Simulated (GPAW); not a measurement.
Runs of GPAW 26.7.0 on InPd. The structure is cubic, space group Pm-3m (No. 221). The conventional cell has a = 3.272 Å, b = 3.272 Å, c = 3.272 Å, α = 90.00°, β = 90.00°, γ = 90.00°. In (site symmetry m-3m) is surrounded by 8 Pd at 2.83 Å. Pd (site symmetry m-3m) is surrounded by 8 In at 2.83 Å. The cell comes from a database or a generator and needn't be the stable form of this composition.

```tsv
task	level	potentials or basis	spin	cell	band path	band points	spin axis theta (degrees)	spin axis phi (degrees)	soc after scf	pressure (GPa)
band structure	PBEsol	PAW data sets generated in the run's folder for this functional, pw	off	as given	GXMGRX,MR	80	-	-	-	-3.1
band structure	PBEsol	PAW data sets generated in the run's folder for this functional, pw	SOC, no magnetisation	as given	GXMGRX,MR	80	90	0	second variation	-3.1
band structure	BLYP	PAW data sets generated in the run's folder for this functional, pw	off	as given	GXMGRX,MR	60	-	-	-	11.2
relaxation of cell and atoms	PBE	GPAW PAW data sets (gpaw-data 1.2.1), pw	off	relaxed	-	-	-	-	-	-0.1
band structure	RPBE	the program's PAW data sets (release 1.2.1) made for this functional, pw	off	as given	GXMGRX,MR	80	-	-	-	(a)
```

Alike in all rows: k mesh 8 × 8 × 8; cutoff (eV) 600; smearing fermi-dirac 0.05 eV.

Estimate the missing entries.

(a) 6.8.

Caveats: spin-orbit coupling was added after a scalar SCF, so levels and gaps hold it while energy, forces, pressure and moments don't (some runs); the real-space grid changes only in steps as the cell moves (some runs).

Wall times with 2 atoms in the input: BLYP band structure, 70 s; RPBE band structure, 71 s; PBEsol band structure (2 runs), 78 to 81 s each; PBE cell relaxation, 93 s. They ran on one thread of Arm Neoverse N1. The times give a sense of scale, and aren't a controlled comparison. The hosts were shared with other jobs, which can slow a run.
